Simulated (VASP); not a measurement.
# TiSi (Cmmm) in VASP: further runs

Runs on TiSi. Level: PBE. Tasks: single point.

Everything below comes from runs of VASP 6.6.1. Logs are shortened: lines on timing, memory, paths and dates and some standing lists are left out, and cuts for length are marked.

## 1. Starting point

Symmetry: Cmmm, No. 65, orthorhombic system. The conventional cell has a = 3.632 Å, b = 4.235 Å, c = 3.804 Å, α = 90.00°, β = 90.00°, γ = 90.00°. Ti (site symmetry mmm) has 8 Si at 2.63 to 2.85 Å and 4 Ti at 2.79 Å as nearest neighbours. Si (site symmetry mmm) has 8 Ti at 2.63 to 2.85 Å and 4 Si at 2.79 Å as nearest neighbours.

The cell comes from a database or a generator and needn't be the stable form of this composition.

## 2. Single point, PBE

The input, INCAR:

```
ADDGRID = F ; ALGO = Normal
EDIFF = 1E-6 ; ENCUT = 460
GGA = PE ; ISIF = 2
ISMEAR = -1 ; LASPH = T
LCHARG = F ; LREAL = F
LWAVE = F ; NELM = 100
PREC = Accurate ; SIGMA = 0.05
```

The input, KPOINTS:

```
k-points
0
Gamma
  17 17 13
```

The input, POSCAR:

```
TiSi
1.0
    1.8161780000     -2.1176240000      0.0000000000
    1.8161780000      2.1176240000      0.0000000000
    0.0000000000      0.0000000000      3.8039340000
Ti Si
1 1
Direct
    0.4834930000      0.4984350000      0.0139910000
   -0.0019200000      0.0131110000      0.5008130000
```

Potentials or basis: VASP PAW PBE potentials, release 64 (Ti_sv, Si).

Launch:

```bash
$ cat potpaw_PBE.64/Ti_sv/POTCAR potpaw_PBE.64/Si/POTCAR > POTCAR
$ mpirun -np 1 vasp_std > vasp.out
```

OUTCAR:

```text
EDIFF = 1E-6
   ENCUT = 460
   GGA = PE
   ISIF = 2
   ISMEAR = -1
   LASPH = T
   LREAL = F
   NELM = 100
   PREC = Accurate

 Found   1879 irreducible k-points:

 Following reciprocal coordinates:
            Coordinates               Weight
  0.000000  0.000000  0.000000      1.000000
  0.058824 -0.000000  0.000000      2.000000
 -0.000000  0.058824  0.000000      2.000000
  0.117647 -0.000000  0.000000      2.000000
 -0.000000  0.117647  0.000000      2.000000
  0.176471 -0.000000  0.000000      2.000000
   k-points           NKPTS =   1879   k-points in BZ     NKDIM =   1879   number of bands    NBANDS=     12
   number of dos      NEDOS =    301   number of ions     NIONS =      2
   total plane-waves  NPLWV =  11200
   dimension x,y,z NGX =    20 NGY =   20 NGZ =   28
   dimension x,y,z NGXF=    40 NGYF=   40 NGZF=   56
   ions per type =               1   1
   NGX,Y,Z   is equivalent  to a cutoff of  11.92, 11.92, 12.24 a.u.
   NGXF,Y,Z  is equivalent  to a cutoff of  23.84, 23.84, 24.47 a.u.
 SYSTEM =  unknown system
   PREC   = accura    normal or accurate (medium, high low for compatibility)
   ISTART =      0    job   : 0-new  1-cont  2-samecut
   ICHARG =      2    charge: 1-file 2-atom 10-const
   ISPIN  =      1    spin polarized calculation?
   LNONCOLLINEAR =      F non collinear calculations
   LSORBIT =      F    spin-orbit coupling
   LASPH  =      T    aspherical Exc in radial PAW
   ENCUT  =  460.0 eV  33.81 Ry    5.81 a.u.   4.88  4.88  6.65*2*pi/ulx,y,z
   NELM   =    100;   NELMIN=  2; NELMDL= -5     # of ELM steps
   EDIFF  = 0.1E-05   stopping-criterion for ELM
   LREAL  =      F    real-space projection
[... 7 lines left out ...]
   TEBEG  =    0.0;   TEEND  =   0.0 temperature during run
   PSTRESS=    0.0 pullay stress
   NELECT =      16.0000    total number of electrons
   NUPDOWN=      -1.0000    fix difference up-down
   EMIN   =  10.00;   EMAX   =-10.00  energy-range for DOS
   EFERMI =   0.00;   METHOD = LEGACY
   ISMEAR =    -1;   SIGMA  =   0.05  broadening in eV -4-tet -1-fermi 0-gaus
   EFERMI_NEDOS =   21; number of points for ismear=-14 and -15
   IALGO  =     38    algorithm
   IMIX   =      4    mixing-type and parameters
     AMIX     =   0.40;   BMIX     =  1.00
     AMIX_MAG =   1.60;   BMIX_MAG =  1.00
  volume/ion in A,a.u.               =      14.63        98.73
  Fermi-wavevector in a.u.,A,eV,Ry     =   1.338725  2.529824 24.384157  1.792185
  Thomas-Fermi vector in A             =   2.467173
   LORBIT       =      0    0 simple, 1 ext, 2 COOP (PROOUT), +10 PAW based schemes
   GGA     = PE    functional components
   LHFCALC =     F    Hartree Fock is set to
   AEXX    =    0.0000 exact exchange contribution
   IVDW    =     0    specifies the selected vdW correction
   LEPSILON=     F    determine dielectric tensor
   LRPA    =     F    only Hartree local field effects (RPA)
 non-spin polarized calculation
  energy-cutoff  :      460.00
  volume of cell :       29.26
 maximum number of plane-waves:       673
   NGX =  9   NGY =  9   NGZ = 13

 number of electron      16.0000003 magnetization

 Free energy of the ion-electron system (eV)
  ---------------------------------------------------
  ext. energy  EPLUGINS =         0.00000000
  ---------------------------------------------------
  free energy    TOTEN  =       -14.30332086 eV

  energy without entropy =      -14.29321487  energy(sigma->0) =      -14.29826786

 E-fermi :  10.1282     XC(G=0): -11.7296

 val. band max:       10.1274835229   @ k =  -0.4706  -0.2941   0.0769
 cond. band min:      10.1286653692   @ k =   0.4118  -0.2353   0.2308
 fundamental gap:      0.0011818462
 Fermi energy:        10.1282403179

 k-point     1 :       0.0000    0.0000    0.0000
  band No.  band energies     occupation
      1     -46.5855      2.00000
      2     -22.9959      2.00000
      3     -22.5817      2.00000
      4     -22.4747      2.00000
      5      -1.6013      2.00000
      6       7.6917      2.00000
      7       8.4792      2.00000
      8       8.9890      2.00000
      9      11.7717      0.00000
     10      12.4528      0.00000
     11      13.0264      0.00000
     12      15.2916      0.00000

 k-point     2 :       0.0588   -0.0000    0.0000
  band No.  band energies     occupation
      1     -46.5831      2.00000
      2     -22.9935      2.00000
      3     -22.5908      2.00000
      4     -22.4835      2.00000
      5      -1.5317      2.00000
      6       7.7446      2.00000
      7       8.4326      2.00000
      8       8.9904      2.00000
      9      11.8369      0.00000
     10      12.4644      0.00000
     11      12.9396      0.00000
     12      14.8844      0.00000

 k-point     3 :      -0.0000    0.0588    0.0000
  band No.  band energies     occupation
      1     -46.5831      2.00000
      2     -22.9935      2.00000
      3     -22.5908      2.00000
      4     -22.4835      2.00000
      5      -1.5317      2.00000
      6       7.7446      2.00000
      7       8.4326      2.00000
      8       8.9904      2.00000
      9      11.8369      0.00000
     10      12.4644      0.00000
     11      12.9396      0.00000
     12      14.8844      0.00000

 k-point     4 :       0.1176   -0.0000    0.0000
  band No.  band energies     occupation
      1     -46.5764      2.00000
      2     -22.9867      2.00000
      3     -22.6267      2.00000
      4     -22.4988      2.00000
      5      -1.3242      2.00000
      6       7.8814      2.00000
      7       8.3128      2.00000
      8       8.9581      2.00000
      9      12.0053      0.00000
     10      12.5151      0.00000
     11      12.7232      0.00000
     12      13.8706      0.00000

 k-point     5 :      -0.0000    0.1176    0.0000
  band No.  band energies     occupation
      1     -46.5764      2.00000
      2     -22.9867      2.00000
      3     -22.6267      2.00000
      4     -22.4988      2.00000
      5      -1.3242      2.00000
      6       7.8814      2.00000
      7       8.3128      2.00000
      8       8.9581      2.00000
      9      12.0053      0.00000
     10      12.5151      0.00000
     11      12.7232      0.00000
     12      13.8707      0.00000

 k-point     6 :       0.1765   -0.0000    0.0000
  band No.  band energies     occupation
      1     -46.5663      2.00000
      2     -22.9763      2.00000
      3     -22.6969      2.00000
      4     -22.5056      2.00000
      5      -0.9826      2.00000
      6       7.9673      2.00000
      7       8.2159      2.00000
      8       8.7928      2.00000
      9      12.1834      0.00000
     10      12.4715      0.00000
     11      12.6466      0.00000
     12      12.9957      0.00000

 [... further k-points ...]
[... 5 lines left out ...]
  --------------------------------------------------------------------------------------
  -------------------------------------------------------------------------------------
  Total        0.0464562     -0.0942099      0.1303441     -0.0002308     -0.0001735     -0.0763723
  in kB        2.5438036     -5.1586591      7.1372647     -0.0126385     -0.0095008     -4.1819257
  external PRESSURE =       1.5074697 kB  Pullay stress =       0.0000000 kB

 VOLUME and BASIS-vectors are now :
 -----------------------------------------------------------------------------
  energy-cutoff  :      460.00
  volume of cell :       29.26
      direct lattice vectors                 reciprocal lattice vectors
     1.816178000 -2.117624000  0.000000000     0.275303412 -0.236113682  0.000000000
     1.816178000  2.117624000  0.000000000     0.275303412  0.236113682  0.000000000
     0.000000000  0.000000000  3.803934000     0.000000000  0.000000000  0.262885739

 POSITION                                       TOTAL-FORCE (eV/Angst)
 -----------------------------------------------------------------------------------
      1.78336      0.03164      0.05322         0.326188      0.000180     -0.402883
      1.83650     -2.08579      1.90506        -0.326188     -0.000180      0.402883
 -----------------------------------------------------------------------------------
    total drift:                                0.000007      0.000043      0.000271

  FREE ENERGIE OF THE ION-ELECTRON SYSTEM (eV)
  ---------------------------------------------------
  free  energy   TOTEN  =       -14.3033208588 eV

  energy  without entropy=      -14.2932148686  energy(sigma->0) =      -14.29826786
```

It took 2.9 min on 1 thread of Intel Xeon 6975P-C (Granite Rapids), shared host; peak memory 0.67 GiB.

The run converged, but some of its settings lie outside the range that counts as converged, so its numbers aren't taken as properties of the crystal.

Results:

- Free energy: -14.3033 eV
- Pressure: 0.2 GPa
- Largest force: 0.518 eV/Å
- Band gap on the k mesh: none (metal or under the smearing width)

## 3. Single point, PBE

INCAR: that of step 2 with these lines changed.

```diff
@@ -6,2 +6,2 @@
 LWAVE = F ; NELM = 100
-PREC = Accurate ; SIGMA = 0.05
+PREC = Accurate ; SIGMA = 0.02
```

KPOINTS is that of step 2.

The input, POSCAR:

```
TiSi
1.0
    1.8161780000     -2.1176240000      0.0000000000
    1.8161780000      2.1176240000      0.0000000000
    0.0000000000      0.0000000000      3.8039340000
Ti Si
1 1
Direct
    0.5000000000      0.5000000000      0.0000000000
    0.0000000000      0.0000000000      0.5000000000
```

Potentials or basis: VASP PAW PBE potentials, release 64 (Ti_sv, Si).

Launch:

```bash
$ cat potpaw_PBE.64/Ti_sv/POTCAR potpaw_PBE.64/Si/POTCAR > POTCAR
$ mpirun -np 1 vasp_std > vasp.out
```

It took 51 s on 1 thread of Intel Xeon 6975P-C (Granite Rapids), shared host; peak memory 0.29 GiB.

These settings aren't checked as converged: the numbers below hold their error.

Results:

| Property | Result |
| --- | --- |
| Free energy | -14.3175 eV |
| Pressure | -0.2 GPa |
| Band gap on the k mesh | none (metal or under the smearing width) |
